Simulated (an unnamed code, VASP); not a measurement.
**Li2BPt3 in two plane-wave programs**

Aim: how closely do two programs agree when they are given the same cell, functional and k mesh? The cell is taken from a series of runs on this material, whose earlier steps may have relaxed, scaled, displaced or heated it; both programs get it as it stands.

Method: plane waves, with VASP 6.6.1 beside it; BLYP with D3(BJ), in the unnamed code.

### 1. Set-up

The structure is cubic, space group P4_332 (No. 212). The conventional cell has a = 6.755 Å, b = 6.755 Å, c = 6.755 Å, α = 90.00°, β = 90.00°, γ = 90.00°. Nearest to Li lie 9 Pt at 2.63 to 2.93 Å and 3 Li at 2.63 Å. Nearest to B lie 6 Pt at 2.14 Å. Nearest to Pt lie 2 B at 2.14 Å and 6 Li at 2.63 to 2.93 Å and 4 Pt at 2.77 Å. Farther neighbours are not listed.

### 2. VASP: relaxation of cell and atoms, BLYP with D3(BJ)

The relaxed volume is the usual yardstick between codes: in a stiff, nearly cubic crystal its relative difference is about their pressure difference at one cell divided by the bulk modulus.

Lines of VASP's logs that name or quote its potential files are left out.

INCAR reads:

```
SYSTEM = Li2BPt3
PREC = Accurate
ENCUT = 750
EDIFF = 1E-07
NELM = 120
ISMEAR = 0
SIGMA = 0.1
LREAL = .FALSE.
ALGO = Normal
GGA = B5
ALDAX = 1
AGGAX = 1
AGGAC = 1
ALDAC = 0
IVDW = 12
VDW_S6 = 1
VDW_S8 = 2.6996
VDW_A1 = 0.4298
VDW_A2 = 4.2359
NBANDS = 102
LASPH = .TRUE.
LORBIT = 11
LWAVE = .FALSE.
LCHARG = .FALSE.
ISIF = 3
IBRION = 2
NSW = 80
EDIFFG = -0.005
GGA_COMPAT = .FALSE.
NELMIN = 4
KPAR = 4
```

POSCAR reads:

```
Li2BPt3
1.0
    6.7552000000      0.0000000000      0.0000000000
    0.0000000000      6.7552000000      0.0000000000
    0.0000000000      0.0000000000      6.7552000000
Li B Pt
8 4 12
Direct
    0.2930000592      0.2930000592      0.2930000592
    0.4569999408      0.5430000592      0.0430000592
    0.2069999408      0.7069999408      0.7930000592
    0.0430000592      0.4569999408      0.5430000592
    0.7930000592      0.2069999408      0.7069999408
    0.9569999408      0.9569999408      0.9569999408
    0.7069999408      0.7930000592      0.2069999408
    0.5430000592      0.0430000592      0.4569999408
    0.8750000000      0.3750000000      0.1250000000
    0.3750000000      0.1250000000      0.8750000000
    0.6250000000      0.6250000000      0.6250000000
    0.1250000000      0.8750000000      0.3750000000
    0.1250000000      0.3078999882      0.9421000118
    0.4421000118      0.3750000000      0.6921000118
    0.3750000000      0.6921000118      0.4421000118
    0.0578999882      0.6250000000      0.1921000118
    0.6250000000      0.1921000118      0.0578999882
    0.9421000118      0.1250000000      0.3078999882
    0.8750000000      0.8078999882      0.5578999882
    0.5578999882      0.8750000000      0.8078999882
    0.6921000118      0.4421000118      0.3750000000
    0.1921000118      0.0578999882      0.6250000000
    0.3078999882      0.9421000118      0.1250000000
    0.8078999882      0.5578999882      0.8750000000
```

KPOINTS reads:

```
Automatic mesh
0
Gamma
6 6 6
0 0 0
```

Potentials, in the order of the species: Li_sv, B and Pt (PBE family, release 64).

Launch:

```console
$ mpirun -np 4 vasp_std
```

Numbers of over 12 decimals in the logs are rounded to 6 here.

Output:

```text
[banner, memory and clock lines left out]
running    4 mpi-ranks, on    1 nodes
 distrk:  each k-point on    1 cores,    4 groups
 distr:  one band on    1 cores,    1 groups

 POSCAR found type information on POSCAR LiB Pt
 POSCAR found :  3 types and      24 ions
|                                                                             |
|               ----> ADVICE to this user running VASP <----                  |
|                                                                             |
|     You have a (more or less) 'large supercell' and for larger cells it     |
|     might be more efficient to use real-space projection operators.         |
|     Therefore, try LREAL= Auto in the INCAR file.                           |
|     Mind: For very accurate calculation, you might also keep the            |
|     reciprocal projection scheme (i.e. LREAL=.FALSE.).                      |
|                                                                             |

|                                                                             |
|               ----> ADVICE to this user running VASP <----                  |
|                                                                             |
|     You enforced a specific xc type in the INCAR file but a different       |
|     [... a line on the potential file left out ...]
|     I HOPE YOU KNOW WHAT YOU ARE DOING!                                     |
|                                                                             |

 LDA part: xc-table for (Slater(with rela. corr.)+VWN5), standard interpolation
 POSCAR, INCAR and KPOINTS ok, starting setup
 FFT: planning ... GRIDC
 FFT: planning ... GRID_SOFT
 FFT: planning ... GRID
 WAVECAR not read
 entering main loop
       N       E                     dE             d eps       ncg     rms          rms(c)
DAV:   1     0.138937784509E+04    0.13894E+04   -0.89542E+04  4080   0.205E+03
DAV:   2    -0.340597248104E+01   -0.13928E+04   -0.13085E+04  4320   0.452E+02
DAV:   3    -0.109659590853E+03   -0.10625E+03   -0.10204E+03  4988   0.106E+02
DAV:   4    -0.123003630838E+03   -0.13344E+02   -0.13137E+02  7272   0.290E+01
DAV:   5    -0.124392812907E+03   -0.13892E+01   -0.13885E+01  5504   0.673E+00    0.457E+01
DAV:   6    -0.112068532665E+03    0.12324E+02   -0.63537E+01  4476   0.261E+01    0.142E+01
DAV:   7    -0.111521203309E+03    0.54733E+00   -0.46692E+00  4672   0.748E+00    0.925E+00
DAV:   8    -0.111400037433E+03    0.12117E+00   -0.22030E-01  5000   0.138E+00    0.167E+00
DAV:   9    -0.111385571026E+03    0.14466E-01   -0.58616E-02  4928   0.779E-01    0.175E-01
DAV:  10    -0.111386270219E+03   -0.69919E-03   -0.47127E-03  5864   0.187E-01    0.963E-02
DAV:  11    -0.111386393987E+03   -0.12377E-03   -0.39190E-04  4752   0.645E-02    0.410E-02
DAV:  12    -0.111386398618E+03   -0.46309E-05   -0.42250E-05  5520   0.192E-02    0.926E-03
DAV:  13    -0.111386401163E+03   -0.25451E-05   -0.83043E-06  4800   0.919E-03    0.252E-03
DAV:  14    -0.111386401453E+03   -0.29037E-06   -0.11081E-06  4504   0.342E-03    0.107E-03
DAV:  15    -0.111386401297E+03    0.15576E-06   -0.10951E-07  2856   0.118E-03    0.311E-04
DAV:  16    -0.111386401297E+03    0.63665E-10   -0.27382E-08  2400   0.526E-04
   1 F= -.13801857E+03 E0= -.13799408E+03  d E =-.138019E+03
[... from here on, the cycles between the ionic steps are left out ...]
   2 F= -.13823701E+03 E0= -.13821661E+03  d E =-.218441E+00
   4 F= -.13832361E+03 E0= -.13830629E+03  d E =-.993583E-02
   5 F= -.13832503E+03 E0= -.13830771E+03  d E =-.113613E-01
   6 F= -.13834218E+03 E0= -.13832448E+03  d E =-.171418E-01
   7 F= -.13837031E+03 E0= -.13835105E+03  d E =-.452733E-01
   8 F= -.13837193E+03 E0= -.13835206E+03  d E =-.468996E-01
   9 F= -.13837334E+03 E0= -.13835390E+03  d E =-.141093E-02
  10 F= -.13837335E+03 E0= -.13835388E+03  d E =-.141124E-02
  11 F= -.13837209E+03 E0= -.13835291E+03  d E =0.125824E-02
 trial-energy change:    0.001258  1 .order    0.001074   -0.001514    0.003661
 step:   0.4755(harm=  0.5516)  dis= 0.00045  next Energy=  -138.373533 (dE=-0.188E-03)
 bond charge predicted
       N       E                     dE             d eps       ncg     rms          rms(c)
DAV:   1    -0.111659321292E+03   -0.83373E-01   -0.56472E-01  4080   0.265E+00    0.696E-01
DAV:   2    -0.111649488160E+03    0.98331E-02   -0.50563E-02  4568   0.822E-01    0.199E-01
DAV:   3    -0.111649397528E+03    0.90632E-04   -0.23758E-03  5840   0.146E-01    0.127E-01
DAV:   4    -0.111649302354E+03    0.95173E-04   -0.45643E-04  4552   0.546E-02    0.311E-02
DAV:   5    -0.111649299059E+03    0.32955E-05   -0.95889E-05  5898   0.269E-02    0.997E-03
DAV:   6    -0.111649300346E+03   -0.12868E-05   -0.64572E-06  4920   0.780E-03    0.364E-03
DAV:   7    -0.111649301514E+03   -0.11681E-05   -0.86659E-07  4810   0.288E-03    0.133E-03
DAV:   8    -0.111649302053E+03   -0.53915E-06   -0.13142E-07  2664   0.116E-03    0.312E-04
DAV:   9    -0.111649302073E+03   -0.20575E-07   -0.19633E-08  2358   0.508E-04
  12 F= -.13837351E+03 E0= -.13835412E+03  d E =-.164151E-03
 curvature:  -0.47 expect dE=-0.712E-05 dE for cont linesearch -0.155E-05
 trial: gam=-0.09807 g(F)=  0.233E-05 g(S)=  0.130E-04 ort = 0.672E-04 (trialstep = 0.160E+01)
 search vector abs. value=  0.152E-04
 reached required accuracy - stopping structural energy minimisation
```

From OUTCAR (step 2):

```text
ion  position               nearest neighbor table
   1  0.293  0.293  0.293-  13 2.63  18 2.63  23 2.63  16 2.83  22 2.83  17 2.83  21 2.93  15 2.93
                            14 2.93
   2  0.457  0.543  0.043-  14 2.63  17 2.63  24 2.63  20 2.83  21 2.83  13 2.83  15 2.93  23 2.93
                            16 2.93
   3  0.207  0.707  0.793-  15 2.63  20 2.63  22 2.63  14 2.83  19 2.83  23 2.83  13 2.93  16 2.93
                            24 2.93
   4  0.043  0.457  0.543-  16 2.63  19 2.63  21 2.63  15 2.83  18 2.83  24 2.83  13 2.93  22 2.93
                            14 2.93
   5  0.793  0.207  0.707-  14 2.63  17 2.63  24 2.63  20 2.83  21 2.83  13 2.83  19 2.93  22 2.93
                            18 2.93
   6  0.957  0.957  0.957-  13 2.63  18 2.63  23 2.63  16 2.83  22 2.83  17 2.83  19 2.93  20 2.93
                            24 2.93
   7  0.707  0.793  0.207-  16 2.63  19 2.63  21 2.63  15 2.83  18 2.83  24 2.83  17 2.93  23 2.93
                            20 2.93
   8  0.543  0.043  0.457-  15 2.63  20 2.63  22 2.63  14 2.83  19 2.83  23 2.83  21 2.93  17 2.93
                            18 2.93
   9  0.875  0.375  0.125-  13 2.14  16 2.14  17 2.14  18 2.14  21 2.14  24 2.14
  10  0.375  0.125  0.875-  13 2.14  14 2.14  17 2.14  20 2.14  22 2.14  23 2.14
  11  0.625  0.625  0.625-  14 2.14  15 2.14  19 2.14  20 2.14  21 2.14  24 2.14
  12  0.125  0.875  0.375-  15 2.14  16 2.14  18 2.14  19 2.14  22 2.14  23 2.14
  13  0.125  0.308  0.942-   9 2.14  10 2.14   1 2.63   6 2.63  14 2.77  16 2.77  22 2.77  24 2.77
                             5 2.83   2 2.83   3 2.93   4 2.93  23 3.03  18 3.03
  14  0.442  0.375  0.692-  10 2.14  11 2.14   2 2.63   5 2.63  13 2.77  15 2.77  21 2.77  22 2.77
                             3 2.83   8 2.83   1 2.93   4 2.93  17 3.03  24 3.03
  15  0.375  0.692  0.442-  11 2.14  12 2.14   3 2.63   8 2.63  14 2.77  16 2.77  21 2.77  23 2.77
                             7 2.83   4 2.83   1 2.93   2 2.93  22 3.03  20 3.03
  16  0.058  0.625  0.192-   9 2.14  12 2.14   4 2.63   7 2.63  13 2.77  15 2.77  23 2.77  24 2.77
                             6 2.83   1 2.83   3 2.93   2 2.93  19 3.03  21 3.03
  17  0.625  0.192  0.058-   9 2.14  10 2.14   2 2.63   5 2.63  18 2.77  20 2.77  21 2.77  23 2.77
                             1 2.83   6 2.83   7 2.93   8 2.93  14 3.03  24 3.03
  18  0.942  0.125  0.308-   9 2.14  12 2.14   1 2.63   6 2.63  17 2.77  19 2.77  21 2.77  22 2.77
                             4 2.83   7 2.83   5 2.93   8 2.93  13 3.03  23 3.03
  19  0.875  0.808  0.558-  11 2.14  12 2.14   4 2.63   7 2.63  18 2.77  20 2.77  22 2.77  24 2.77
                             3 2.83   8 2.83   5 2.93   6 2.93  16 3.03  21 3.03
  20  0.558  0.875  0.808-  10 2.14  11 2.14   3 2.63   8 2.63  17 2.77  19 2.77  23 2.77  24 2.77
                             5 2.83   2 2.83   7 2.93   6 2.93  15 3.03  22 3.03
  21  0.692  0.442  0.375-   9 2.14  11 2.14   4 2.63   7 2.63  14 2.77  15 2.77  17 2.77  18 2.77
                             5 2.83   2 2.83   1 2.93   8 2.93  16 3.03  19 3.03
  22  0.192  0.058  0.625-  10 2.14  12 2.14   3 2.63   8 2.63  13 2.77  14 2.77  18 2.77  19 2.77
                             6 2.83   1 2.83   4 2.93   5 2.93  15 3.03  20 3.03
  23  0.308  0.942  0.125-  10 2.14  12 2.14   1 2.63   6 2.63  15 2.77  16 2.77  17 2.77  20 2.77
                             3 2.83   8 2.83   7 2.93   2 2.93  18 3.03  13 3.03
  24  0.808  0.558  0.875-   9 2.14  11 2.14   2 2.63   5 2.63  13 2.77  16 2.77  19 2.77  20 2.77
                             4 2.83   7 2.83   6 2.93   3 2.93  14 3.03  17 3.03

  LATTYP: Found a simple cubic cell.
 ALAT       =     6.7552000000

 Subroutine GETGRP returns: Found 24 space group operations
 (whereof  3 operations were pure point group operations)

The static configuration has the point symmetry C_3 .
 The point group associated with its full space group is O   .

 Found     20 irreducible k-points:

   k-points           NKPTS =     20   k-points in BZ     NKDIM =     20   number of bands    NBANDS=    102

   dimension x,y,z NGX =    60 NGY =   60 NGZ =   60
   dimension x,y,z NGXF=   120 NGYF=  120 NGZF=  120

   ENCUT  =  750.0 eV  55.12 Ry    7.42 a.u.  15.08 15.08 15.08*2*pi/ulx,y,z

   NELECT =     156.0000    total number of electrons

 k-points in reciprocal lattice and weights: Automatic mesh
   0.00000000  0.00000000  0.00000000       0.005
   0.16666667  0.00000000  0.00000000       0.028
   0.33333333  0.00000000  0.00000000       0.028
   0.50000000  0.00000000  0.00000000       0.014
   0.16666667  0.16666667  0.00000000       0.056
   0.33333333  0.16666667  0.00000000       0.111
   0.50000000  0.16666667  0.00000000       0.056
   0.33333333  0.33333333  0.00000000       0.056
   0.50000000  0.33333333  0.00000000       0.056
[...]
0.50000000  0.50000000  0.33333333       0.028
   0.50000000  0.50000000  0.50000000       0.005

 Edisp (eV)  -26.79614

 average (electrostatic) potential at core
       1 -56.8721       2 -56.8721       3 -56.8721       4 -56.8721       5 -56.8721
       6 -56.8721       7 -56.8721       8 -56.8721       9 -25.0217      10 -25.0217
      11 -25.0217      12 -25.0217      13 -66.0179      14 -66.0179      15 -66.0179
      16 -66.0179      17 -66.0179      18 -66.0179      19 -66.0179      20 -66.0179
      21 -66.0179      22 -66.0179      23 -66.0179      24 -66.0179

 E-fermi :   8.1708

 k-point     1 :       0.0000    0.0000    0.0000
  band No.  band energies     occupation
    ...
     75       7.8534      1.99999
     76       7.8534      1.99999
     77       8.2057      0.62183
     78       8.2057      0.62183
     79       8.2057      0.62183
     80       8.9490      0.00000
     81       8.9490      0.00000
     82       8.9490      0.00000
     83       9.8543      0.00000
     84       9.8543      0.00000
    ...

 k-point     2 :       0.1667    0.0000    0.0000
  band No.  band energies     occupation
    ...
     74       7.6033      2.00000
     75       7.7762      2.00000
     76       7.7835      2.00000
     77       8.0156      1.97179
     78       8.1291      1.44443
     79       8.4083      0.00078
     80       8.5407      0.00000
     81       8.9909      0.00000
     82       9.4870      0.00000
     83       9.9475      0.00000
    ...

 k-point     3 :       0.3333    0.0000    0.0000
  band No.  band energies     occupation
    ...
     75       7.5116      2.00000
     76       7.8170      2.00000
     77       7.9169      1.99967
     78       7.9515      1.99807
     79       8.0149      1.97257
     80       8.6536      0.00000
     81       9.0690      0.00000
     82       9.5347      0.00000
     83       9.5566      0.00000
     84      10.4335      0.00000
    ...

 Edisp (eV)  -26.72421

  Total      -0.04638    -0.04638    -0.04638     0.00000     0.00000     0.00000
  in kB      -0.24178    -0.24178    -0.24178     0.00000     0.00000     0.00000
  external pressure =       -0.24 kB  Pullay stress =        0.00 kB

  energy-cutoff  :      750.00
  volume of cell :      307.37
      direct lattice vectors                 reciprocal lattice vectors
     6.748721001  0.000000000 -0.000000000     0.148176225  0.000000000 -0.000000000
    -0.000000000  6.748721001 -0.000000000    -0.000000000  0.148176225 -0.000000000
     0.000000000  0.000000000  6.748721001     0.000000000  0.000000000  0.148176225

 POSITION                                       TOTAL-FORCE (eV/Angst)
 -----------------------------------------------------------------------------------
      2.04772      2.04772      2.04772         0.000524      0.000524      0.000524
      3.01382      3.73491      0.36054        -0.000524      0.000524      0.000524
      1.32664      4.70100      5.42209        -0.000524     -0.000524      0.000524
      0.36054      3.01382      3.73491         0.000524     -0.000524      0.000524
      5.42209      1.32664      4.70100         0.000524     -0.000524     -0.000524
      6.38818      6.38818      6.38818        -0.000524     -0.000524     -0.000524
      4.70100      5.42209      1.32664        -0.000524      0.000524     -0.000524
      3.73491      0.36054      3.01382         0.000524      0.000524     -0.000524
      5.90513      2.53077      0.84359         0.000000      0.000000      0.000000
      2.53077      0.84359      5.90513         0.000000     -0.000000      0.000000
      4.21795      4.21795      4.21795         0.000000      0.000000      0.000000
      0.84359      5.90513      2.53077         0.000000     -0.000000      0.000000
      0.84359      2.10452      6.33138         0.000000     -0.001319      0.001319
      2.95702      2.53077      4.64420         0.001319      0.000000      0.001319
      2.53077      4.64420      2.95702         0.000000      0.001319      0.001319
      0.41734      4.21795      1.26984        -0.001319      0.000000      0.001319
      4.21795      1.26984      0.41734         0.000000      0.001319     -0.001319
      6.33138      0.84359      2.10452         0.001319     -0.000000     -0.001319
      5.90513      5.47888      3.79170         0.000000     -0.001319     -0.001319
      3.79170      5.90513      5.47888        -0.001319     -0.000000     -0.001319
      4.64420      2.95702      2.53077         0.001319      0.001319      0.000000
      1.26984      0.41734      4.21795         0.001319     -0.001319      0.000000
      2.10452      6.33138      0.84359        -0.001319      0.001319      0.000000
      5.47888      3.79170      5.90513        -0.001319     -0.001319      0.000000
 -----------------------------------------------------------------------------------
    total drift:                               -0.000000      0.000000      0.000000

  FREE ENERGIE OF THE ION-ELECTRON SYSTEM (eV)
  ---------------------------------------------------
  free  energy   TOTEN  =      -138.3735093150 eV

  energy  without entropy=     -138.3347224274  energy(sigma->0) =     -138.35411587

 reached required accuracy - stopping structural energy minimisation

 total charge
# of ion       s       p       d       tot
------------------------------------------
    1        2.029   0.066   0.000   2.096
    2        2.029   0.066   0.000   2.096
    3        2.029   0.066   0.000   2.096
    4        2.029   0.066   0.000   2.096
    5        2.029   0.066   0.000   2.096
    6        2.029   0.066   0.000   2.096
    7        2.029   0.066   0.000   2.096
    8        2.029   0.066   0.000   2.096
    9        0.705   1.177   0.000   1.881
   10        0.705   1.177   0.000   1.881
   11        0.705   1.177   0.000   1.881
   12        0.705   1.177   0.000   1.881
   13        0.721   0.582   8.216   9.520
   14        0.721   0.582   8.216   9.520
   15        0.721   0.582   8.216   9.520
   16        0.721   0.582   8.216   9.520
   17        0.721   0.582   8.216   9.520
   18        0.721   0.582   8.216   9.520
   19        0.721   0.582   8.216   9.520
   20        0.721   0.582   8.216   9.520
   21        0.721   0.582   8.216   9.520
   22        0.721   0.582   8.216   9.520
   23        0.721   0.582   8.216   9.520
   24        0.721   0.582   8.216   9.520
--------------------------------------------------
tot         27.708  12.222  98.597 138.527

[... 3 further parts left out ...]
```

The run keeps the 24 symmetry operations of its start, so it cannot find a distortion of lower symmetry.

[end of part 1 of 2]

[Lines on the potential files, build, host, timing and source positions are cut from VASP's logs without a mark.]

[Logs are printed without paths, hosts, clocks, repeated set-up lines and the standing remarks that a program may print on its own settings, such as how far it seeks lower states.]

[Hosts, paths, dates, database ids (printed as entryN), source tags and the programs' standing remarks are cut or masked in the printed files.]

[VASP runs that did not converge can be left out without a line of their own.]
